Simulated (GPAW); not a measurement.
Runs of GPAW 26.7.0 on CuO (Tenorite). It takes space group C2/c (No. 15, monoclinic). Conventional cell: a = 4.684 Å, b = 3.423 Å, c = 5.129 Å, α = 90.00°, β = 99.54°, γ = 90.00°. Around Cu (site symmetry -1) lie 4 O at 1.95 to 1.96 Å. Around O (site symmetry 2) lie 4 Cu at 1.95 to 1.96 Å. 

| level | potentials or basis | U | k mesh | cutoff (eV) | smearing | maxiter | gap on the mesh (eV) | pressure (GPa) | largest force (eV/Å) |
| --- | --- | --- | --- | --- | --- | --- | --- | --- | --- |
| PBE+U | PAW data sets generated in the run's folder for this functional, pw | Cu d U = 5.3 eV | 8 × 8 × 4 | 600 | fermi-dirac 0.05 eV | 80 | none | 2.7 | 0.08 |
| PBE | GPAW PAW data sets (gpaw-data 1.2.1), pw | - | 10 × 10 × 5 | 800 | fermi-dirac 0.05 eV | 150 | none | (a) | 0.17 |
| LDA+U | the program's PAW data sets (release 1.2.1) made for this functional, pw | Cu d U = 6.2 eV | 8 × 8 × 4 | 650 | fermi-dirac 0.01 eV | 150 | none | (b) | (c) |
| PBEsol+U | PAW data sets generated in the run's folder for this functional, pw | Cu d U = 4.5 eV | 8 × 8 × 4 | 650 | fermi-dirac 0.01 eV | 150 | none | -3.4 | 0.18 |
| LDA+U | the program's PAW data sets (release 1.2.1) made for this functional, pw | Cu d U = 1 eV | 8 × 8 × 4 | 650 | fermi-dirac 0.01 eV | 150 | none | -10.5 | 0.39 |

Alike in all rows: task single point; no spin polarisation; cell as given.

Question: Estimate the missing entries.

Answer: (a) 7.9; (b) -11.7; (c) 0.28.

Caveats: the run has no spin polarisation; the cutoff is short for stress and forces, so pressures can be off by a GPa or more (some runs); U without spin polarisation on a metal has little footing (some runs); semilocal functionals often make such compounds metallic where correlation or magnetic order opens a gap, which also shifts bond lengths (some runs).

A k mesh can miss the band edges.

A gap of «none» marks a metal or a gap under the smearing width.

Not every run made on this cell is shown here.

Wall-clock times with 4 atoms in the input: PBE+U single point, 85 s; LDA+U single point (2 runs), 2.1 to 2.7 min each; PBEsol+U single point, 2.7 min; PBE single point, 5 min. They ran on one thread of various Arm Neoverse and Intel Xeon processors. This isn't a like-for-like benchmark. The hosts were shared, so the times are rough.
